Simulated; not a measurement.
Structure: Sr2RhH5 (I4mm) from a database of computed structures, at its r2SCAN minimum. It is tetragonal, I4mm (No. 107); a = 5.331 Å, c = 7.748 Å in the conventional setting, 13.76 Å³ an atom. Sr has 10 H at 2.67–2.74 Å; H has 1 Rh at 1.67 Å and 4 Sr at 2.68–2.74 Å; H has 1 Rh at 1.80 Å and 4 Sr at 2.67 Å; Rh has 5 H at 1.67–1.80 Å.

```
CELL_PARAMETERS angstrom
-2.66558 2.66558 3.87399
2.66558 -2.66558 3.87399
2.66558 2.66558 -3.87399
ATOMIC_POSITIONS crystal
Sr 0.74942 0.24942 0.50000
Sr 0.24942 0.74942 0.50000
H 0.77255 0.21583 0.00000
H 0.21583 0.21583 0.44328
H 0.77255 0.77255 0.55672
H 0.21583 0.77255 0.00000
H 0.23985 0.23985 0.00000
Rh 0.00754 0.00754 0.00000
```

The questions ask for values computed with an electronic-structure code on this geometry. Calculated for a static, non-magnetic cell.

Given (8×8×8 mesh): With r2SCAN the valence top lies at X and the conduction bottom at M, 0.76 eV higher; the smallest vertical gap, at X, is 0.83 eV.

Question: What does PBE give for the gap (8×8×8 mesh)?

Answer: With PBE the valence top lies at Γ–X (0.80 of the way from Γ) and the conduction bottom at M, 0.60 eV higher; the smallest vertical gap, at X–R (0.20 of the way from X), is 0.75 eV. The gap differs by -0.17 eV from r2SCAN's.

Question: What does HSE06 give for the gap (4×4×4 mesh)?

Answer: The HSE06 gap is indirect, 1.12 eV (X to M), below the direct gap of 1.29 eV at X. The gap differs by +0.36 eV from r2SCAN's.

Question: What does PBE0 give for the gap (4×4×4 mesh)?

Answer: The PBE0 gap is indirect, 1.79 eV (X to M), below the direct gap of 1.95 eV at X. The gap differs by +1.02 eV from r2SCAN's.

Question: Roughly how does the cost of the HSE06 run (4×4×4) compare with r2SCAN's (8×8×8)?

Answer: About 7 times as much (100 core-seconds against 15 core-seconds, on 4 threads of AMD EPYC 9R45 96-Core Processor (Zen 5), on a shared host).

The runs are scalar-relativistic, without spin-orbit coupling.

The meshes of the hybrids are coarse, so their gaps aren't converged to the digits shown.
